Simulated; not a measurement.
Set up this calculation, as the native input.

| Item | Value |
| --- | --- |
| Task | band structure |
| Functional | PBEsol |
| Potentials or basis | all-electron PAW datasets made for the crystal |
| Cutoff | 300 eV (chosen from the basis error) |
| k mesh | 9 × 7 × 6 |
| Occupations | fermi-dirac, width 0.05 eV |
| Spin | collinear spin, ferromagnetic start |
| Starting moments | [1.0, 1.0, 1.0, 1.0] μB |

Crystal: TiNi.

```
CELL_PARAMETERS angstrom
2.88370 0.00000 0.00000
0.00000 4.10620 0.00000
-0.64457 0.00000 4.62268
ATOMIC_POSITIONS crystal
Ni 0.03870 0.75000 0.17480
Ni 0.96130 0.25000 0.82520
Ti 0.58870 0.25000 0.28160
Ti 0.41130 0.75000 0.71840
```

These files were run (other wordings do the same):

input.yaml

```yaml
crystal:
  lattice:
    - [2.8837, 0.0, 0.0]
    - [0.0, 4.1062, 0.0]
    - [-0.6445746915, 0.0, 4.6226773873]
  atoms:
    - { symbol: Ni, position: [0.0387, 0.75, 0.1748], spin: 1.0 }
    - { symbol: Ni, position: [0.9613, 0.25, 0.8252], spin: 1.0 }
    - { symbol: Ti, position: [0.5887, 0.25, 0.2816], spin: 1.0 }
    - { symbol: Ti, position: [0.4113, 0.75, 0.7184], spin: 1.0 }
kpoints:
  mp_grid: { grid: [9, 7, 6] }
  band_path:
    path:
      - [0.0, 0.0, 0.0]
      - [0.0, 0.0, 0.5]
      - [-0.466229734, 0.0, 0.6042132978]
      - [-0.5, 0.0, 0.5]
      - [-0.5, 0.5, 0.5]
      - [-0.533770266, 0.5, 0.3957867022]
      - [-0.5, 0.5, 0.0]
      - [-0.5, 0.0, 0.0]
    npoints: 10
scf:
  occupations: { method: fermi_dirac, width: 0.05 }
hamiltonian:
  xc: pbesol
  pseudopotentials: { kind: all_electron, datasets: crystal }
magnetization:
  spin_polarized: true
output:
  forces: true
  stress: true
  eigenvalues: true
  elf: true
  volumetric_format: npy
```

Potentials or basis: all-electron PAW datasets made for the crystal.

Launch:

```console
$ dft run input.yaml --threads 4 --pin off --max-ram 12288MiB --backend cpu --events-out ev --progress --plain --runs-dir out
```

Results of the run:

| Property | Result |
| --- | --- |
| Pressure | -5.9 GPa |
| Largest force | 0.142 eV/Å |
| Band gap along the path | none (metal or under the smearing width) |
| Net moment | 0.00 μB per cell |
| Absolute moment | 0.00 μB per cell |

Caveat: the starting moments weren't kept.

It took 52 s on 4 threads of Arm Neoverse V2, on a shared host, peak memory 1.8 GiB.
